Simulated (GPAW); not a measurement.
# HfPRu (P-62m) in GPAW: single point with TB-mBJ

Aim: the single point of HfPRu with TB-mBJ.

Program: GPAW 26.7.0. These are calculated values, not measurements. Logs are shortened: lines on timing, memory, paths and dates and some standing lists are left out, and cuts for length are marked. The log counts tension as positive stress, the text compression.

## Step 1: Starting point

It takes space group P-62m (No. 189, hexagonal). The conventional cell has a = 6.398 Å, b = 6.398 Å, c = 3.767 Å, α = 90.00°, β = 90.00°, γ = 120.00°. Hf (site symmetry m2m) is surrounded by 5 P at 2.66 to 2.69 Å and 6 Ru at 2.86 to 2.99 Å. Ru (site symmetry m2m) is surrounded by 4 P at 2.46 Å and 2 Ru at 2.73 Å. P (site symmetry -62m) is surrounded by 6 Ru at 2.46 Å and 3 Hf at 2.66 Å. Around P (site symmetry -6) lie 3 Ru at 2.46 Å and 6 Hf at 2.69 Å.

The cell comes from a database or a generator and needn't be the stable form of this composition.

## Step 2: Single point, TB-mBJ

run.py

```python
from ase import Atoms
from ase.dft.bandgap import bandgap
from ase.io import write
from gpaw import GPAW, PW

atoms = Atoms(['Hf', 'Hf', 'Hf', 'Ru', 'Ru', 'Ru', 'P', 'P', 'P'],
              cell=[[6.3982067545, 0.0, 0.0],
                    [-3.1991033773, 5.5410095881, 0.0],
                    [0.0, 0.0, 3.76748512]],
              scaled_positions=[[0.58351356, 0.0, 0.5],
                                [0.41648644, 0.41648644, 0.5],
                                [0.0, 0.58351356, 0.5],
                                [0.0, 0.2464013, 0.0],
                                [0.7535987, 0.7535987, 0.0],
                                [0.2464013, 0.0, 0.0],
                                [0.0, 0.0, 0.5],
                                [0.3333333333, 0.6666666667, 0.0],
                                [0.6666666667, 0.3333333333, 0.0]],
              pbc=True)

calc = GPAW(mode=PW(600),
            xc='TB09',
            kpts={'size': (4, 4, 6), 'gamma': True},
            occupations={'name': 'fermi-dirac', 'width': 0.05},
            nbands=84,
            convergence={'density': 1e-05, 'energy': 1e-05},
            eigensolver='cg',
            maxiter=150,
            txt='gpaw.txt')
atoms.calc = calc
energy = atoms.get_potential_energy()
calc.write('gs.gpw')
write('result.traj', atoms)
print('Fermi level:', round(calc.get_fermi_level(), 4), 'eV')
print(f'Gap: {bandgap(calc)[0]:.4f} eV, direct: {bandgap(calc, direct=True)[0]:.4f} eV')
```

Potentials or basis: GPAW PAW data sets for LDA (gpaw-data 1.2.1), pw.

Started as:

```console
$ OMP_NUM_THREADS=1 python run.py
```

gpaw.txt:

```text
___ ___ ___ _ _ _
 |   |   |_  | | | |
 | | | | | . | | | |
 |__ |  _|___|_____|  26.7.0
 |___|_|

Input parameters:
  convergence: {density: 1e-05,
                energy: 1e-05}
  eigensolver: cg
  kpts: {gamma: True,
         size: (4, 4, 6)}
  maxiter: 150
  mode: {ecut: 600.0,
         name: pw}
  nbands: 84
  occupations: {name: fermi-dirac,
                width: 0.05}
  xc: TB09

System changes: positions, numbers, cell, pbc, initial_charges, initial_magmoms

Initialize ...

species:
  Hf:
    name:    Hafnium
    Z:       72.0
    valence: 12
    core:    60
    charge:  0.0  # [|e|]
    compensation charges:
      type: gauss
      rc: 0.41  # [Å]
      lmax: 2
    cutoffs:
      filter: 2.36  # [Å]
      core: 4.02  # [Å]
    projectors
    | kind |    occ | energy [eV] | rcut [Å] |
    |------|--------|-------------|----------|
    |   5s |  2.000 |     -66.988 |    1.397 |
    |   6s |  2.000 |      -5.250 |    1.397 |
    |   5p |  6.000 |     -35.740 |    1.307 |
    |   6p |  0.000 |      -1.470 |    1.307 |
    |   5d |  2.000 |      -2.880 |    1.334 |
    |    d |        |      24.331 |    1.334 |

    Using partial waves for Hf as LCAO basis

  Ru:
    name:    Ruthenium
    Z:       44.0
    valence: 16
    core:    28
    charge:  0.0  # [|e|]
    compensation charges:
      type: gauss
      rc: 0.39  # [Å]
      lmax: 2
    cutoffs:
      filter: 2.16  # [Å]
      core: 1.30  # [Å]
    projectors
    | kind |    occ | energy [eV] | rcut [Å] |
    |------|--------|-------------|----------|
    |   4s |  2.000 |     -76.385 |    1.281 |
    |   5s |  1.000 |      -4.507 |    1.281 |
    |   4p |  6.000 |     -46.536 |    1.286 |
    |   5p |  0.000 |      -1.033 |    1.286 |
    |   4d |  7.000 |      -5.402 |    1.254 |
    |    d |        |      21.810 |    1.254 |

    Using partial waves for Ru as LCAO basis

  P:
    name:    Phosphorus
    Z:       15.0
    valence: 5
    core:    10
    charge:  0.0  # [|e|]
    compensation charges:
      type: gauss
      rc: 0.30  # [Å]
      lmax: 2
    cutoffs:
      filter: 1.69  # [Å]
      core: 1.81  # [Å]
    projectors
    | kind |    occ | energy [eV] | rcut [Å] |
    |------|--------|-------------|----------|
    |   3s |  2.000 |     -14.015 |    0.953 |
    |   3p |  3.000 |      -5.596 |    0.953 |
    |    s |        |      13.197 |    0.953 |
    |    p |        |      21.615 |    0.953 |
    |    d |        |       0.000 |    0.953 |

    Using partial waves for P as LCAO basis

Reference energy: -1626112.047753  # eV

Spin-paired calculation

Convergence criteria:
 Maximum [total energy] change in last 3 cyles: 1e-05 eV / valence electron
 Maximum integral of absolute [dens]ity change: 1e-05 electrons / valence electron
 Maximum integral of absolute [eigenst]ate change: 4e-08 eV^2 / valence electron
 Maximum number of scf [iter]ations: 150
 (Square brackets indicate name in SCF output, whereas a 'c' in
 the SCF output indicates the quantity has converged.)

Symmetries present (total): 12

  ( 1  0  0)  ( 1  0  0)  ( 1  0  0)  ( 1  0  0)  ( 0  1  0)  ( 0  1  0)
  ( 0  1  0)  ( 0  1  0)  (-1 -1  0)  (-1 -1  0)  ( 1  0  0)  ( 1  0  0)
  ( 0  0  1)  ( 0  0 -1)  ( 0  0  1)  ( 0  0 -1)  ( 0  0  1)  ( 0  0 -1)

  ( 0  1  0)  ( 0  1  0)  (-1 -1  0)  (-1 -1  0)  (-1 -1  0)  (-1 -1  0)
  (-1 -1  0)  (-1 -1  0)  ( 1  0  0)  ( 1  0  0)  ( 0  1  0)  ( 0  1  0)
  ( 0  0  1)  ( 0  0 -1)  ( 0  0  1)  ( 0  0 -1)  ( 0  0  1)  ( 0  0 -1)

96 k-points: 4 x 4 x 6 Monkhorst-Pack grid + [1/8,1/8,1/12]
16 k-points in the irreducible part of the Brillouin zone
       k-points in crystal coordinates                weights
   0:     0.00000000    0.00000000    0.00000000          1/96
   1:     0.00000000    0.00000000    0.16666667          2/96
   2:     0.00000000    0.00000000    0.33333333          2/96
   3:     0.00000000    0.00000000    0.50000000          1/96
   4:     0.25000000    0.00000000    0.00000000          6/96
   5:     0.25000000    0.00000000    0.16666667         12/96
   6:     0.25000000    0.00000000    0.33333333         12/96
   7:     0.25000000    0.00000000    0.50000000          6/96
   8:     0.50000000    0.25000000    0.00000000          6/96
   9:     0.50000000    0.25000000    0.16666667         12/96
          ...
  15:     0.50000000    0.50000000    0.50000000          3/96

Wave functions: Plane wave expansion
  Cutoff energy: 600.000 eV
  Number of coefficients (min, max): 4418, 4498
  Pulay-stress correction: 0.000000 eV/Ang^3 (de/decut=0.000000)
  Using FFTW library
  ScaLapack parameters: grid=1x1, blocksize=None
  Wavefunction extrapolation:
    Improved wavefunction reuse through dual PAW basis

Occupation numbers: Fermi-Dirac:
  width: 0.0500  # eV

Eigensolver
   CG(niter=4, rtol=3.0e-01)

Densities:
  Coarse grid: 40*40*24 grid
  Fine grid: 80*80*48 grid
  Total Charge: 0.000000

Density mixing:
  Method: separate
  Backend: msr1
  Linear mixing parameter: 0.05
  old densities: 10
  Width of damping distribution: 1.1
  Damping of long wavelength oscillations: 20

Hamiltonian:
  XC and Coulomb potentials evaluated on a 80*80*48 grid
  Using the TB09 Exchange-Correlation functional
  External potential:
    NoExternalPotential

XC parameters: TB09 with 2 nearest neighbor stencil

Number of atoms: 9
Number of atomic orbitals: 90
Number of bands in calculation: 84
Number of valence electrons: 99
Bands to converge: occupied

... initialized

Initializing position-dependent things.

Density initialized from atomic densities
Creating initial wave functions:
  84 bands from LCAO basis set

         Hf
                 Hf
            P P     RHf
                     P
           Ru   Ru

Atomic positions and initial magnetic moments

Positions:
   0 Hf     3.733440    0.000000    1.883743    ( 0.0000,  0.0000,  0.0000)
   1 Hf     1.332383    2.307755    1.883743    ( 0.0000,  0.0000,  0.0000)
   2 Hf    -1.866720    3.233254    1.883743    ( 0.0000,  0.0000,  0.0000)
   3 Ru    -0.788263    1.365312    0.000000    ( 0.0000,  0.0000,  0.0000)
   4 Ru     2.410840    4.175698    0.000000    ( 0.0000,  0.0000,  0.0000)
   5 Ru     1.576526    0.000000    0.000000    ( 0.0000,  0.0000,  0.0000)
   6 P      0.000000    0.000000    1.883743    ( 0.0000,  0.0000,  0.0000)
   7 P     -0.000000    3.694006    0.000000    ( 0.0000,  0.0000,  0.0000)
   8 P      3.199103    1.847003    0.000000    ( 0.0000,  0.0000,  0.0000)

Unit cell:
           periodic     x           y           z      points  spacing
  1. axis:    yes    6.398207    0.000000    0.000000    40     0.1385
  2. axis:    yes   -3.199103    5.541010    0.000000    40     0.1385
  3. axis:    yes    0.000000    0.000000    3.767485    24     0.1570

  Lengths:   6.398207   6.398207   3.767485
  Angles:   90.000000  90.000000 120.000000

Effective grid spacing dv^(1/3) = 0.1515

iter:   1 36624.891076
iter:   2 36644.505380   +1.96  -1.07
iter:   3 36644.624016   +0.78  -1.34
iter:   4 36644.334644   +0.03  -1.37
iter:   5 36645.969843   -0.67  -1.43
iter:   6 36647.454259   -0.53  -1.56
iter:   7 36650.369084   -0.85  -1.82
iter:   8 36652.287570   -1.22  -2.02
iter:   9 36654.609208   -1.49  -2.14
iter:  10 36655.536228   -1.41  -2.23
iter:  11 36655.516391   -2.49  -2.32
[... 9 lines left out ...]
iter:  21 36659.226692   -3.85  -3.10
iter:  22 36659.256524   -3.97  -3.60
iter:  23 36659.226499   -5.00  -3.61
iter:  24 36659.211401   -5.46  -3.84
iter:  25 36659.224609   -5.39  -4.03
iter:  26 36659.224154   -5.30  -4.05
iter:  27 36659.220960   -5.50  -4.08
iter:  28 36659.223913   -5.53  -4.07
iter:  29 36659.219887   -5.80  -4.47
iter:  30 36659.219351   -6.27  -4.61
iter:  31 36659.219030c  -6.53  -4.63
iter:  32 36659.219466c  -6.87  -5.20c
iter:  33 36659.219318c  -7.25  -5.12c
iter:  34 36659.219418c  -7.57c -5.79c

Converged after 34 iterations.

Dipole moment: (-0.000000, 0.000000, 0.000000) |e|*Ang

Energy contributions relative to reference atoms: (reference = -1626112.047753)

Kinetic:        +28.441643
Potential:      -25.089755
External:        +0.000000
XC:            +36661.122177
Entropy (-ST):   -0.040141
Local:           -5.234576
SIC:             +0.000000
--------------------------
Free energy:   +36659.199347
Extrapolated:  +36659.219418

Showing only first 2 kpts
 Kpt  Band  Eigenvalues  Occupancy
  0    47     12.78597    1.49775
  0    48     12.82922    1.11330
  0    49     12.82939    1.11157
  0    50     13.24555    0.00061

  1    47     12.84707    0.93538
  1    48     12.95102    0.19800
  1    49     12.95112    0.19764
  1    50     13.36818    0.00005

Fermi level: 12.84060

No gap
No difference between direct/indirect transitions
Writing to gs.gpw (mode='')
```

Run time: 10 min. Hardware: 1 thread of Arm Neoverse V2, shared host; peak memory 0.63 GiB.

What came out:

```
Band gap on the k mesh : none (metal or under the smearing width)
```

Caveat: a model potential gives levels but no total energy. The run has no spin-orbit coupling, so splittings on Hf are missing.
